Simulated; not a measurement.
TiPd under strains and displacements

Method: DFT PBEsol, scalar-relativistic, plane waves, PAW.

Plane waves to 420 eV, a k mesh through Γ of 10×16×10 on the computed 4-atom cell and Gaussian smearing (0.10 eV); no spin polarisation.

Reference cell:

```
Ti Pd
1.0
     4.57045    0.00000    0.00000
     0.00000    2.77509    0.00000
     0.00000    0.00000    4.87578
Ti Pd
2 2
Cartesian
  1.1426 0.0000 3.4251
  3.4278 0.0000 1.4507
  1.1426 1.3875 0.9098
  3.4278 1.3875 3.9659
```

Each variant moves atoms of this cell by the vectors given, if any (Å), and then applies a symmetric strain (tensor components, Cartesian axes). The reference cell isn't relaxed at this level. Energies are per atom at zero smearing, counted from the lowest variant. Pressure is positive in compression.

1. strain (xx yy zz yz xz xy, %) 1.75 5.33 -2.80 6.00 0.00 0.00; moves: Ti1 (0.000, 0.013, -0.021); Ti2 (0.000, -0.013, 0.021); Pd3 (0.000, 0.026, -0.022); Pd4 (0.000, -0.026, 0.022)
2. strain (xx yy zz yz xz xy, %) -3.81 2.47 -3.25 0.00 0.00 0.00; moves: Ti1 (0.000, 0.000, -0.168); Ti2 (0.000, 0.000, 0.168); Pd3 (0.000, 0.000, -0.129); Pd4 (0.000, 0.000, 0.129)
3. strain (xx yy zz yz xz xy, %) 2.25 -1.44 -0.07 0.00 0.00 0.00; moves: Ti1 (0.000, 0.000, -0.001); Ti2 (0.000, 0.000, 0.001); Pd3 (0.000, 0.000, -0.042); Pd4 (0.000, 0.000, 0.042)

| variant | ΔE (meV/atom) | P (GPa) | largest force (eV/Å) | space group |
| --- | --- | --- | --- | --- |
| 1 | 73.9 | -8.09 | 0.49 | P2_1/m |
| 2 | 83.4 | 4.02 | 1.07 | Pmma |
| 3 | 0.0 | -4.71 | 0.38 | Pmma |

Timing: 3 timed runs behind this (PBEsol single point; inputs of 4 atoms) needed 16 to 22 s of wall time each, on one thread (processor not recorded). The program was a development build.
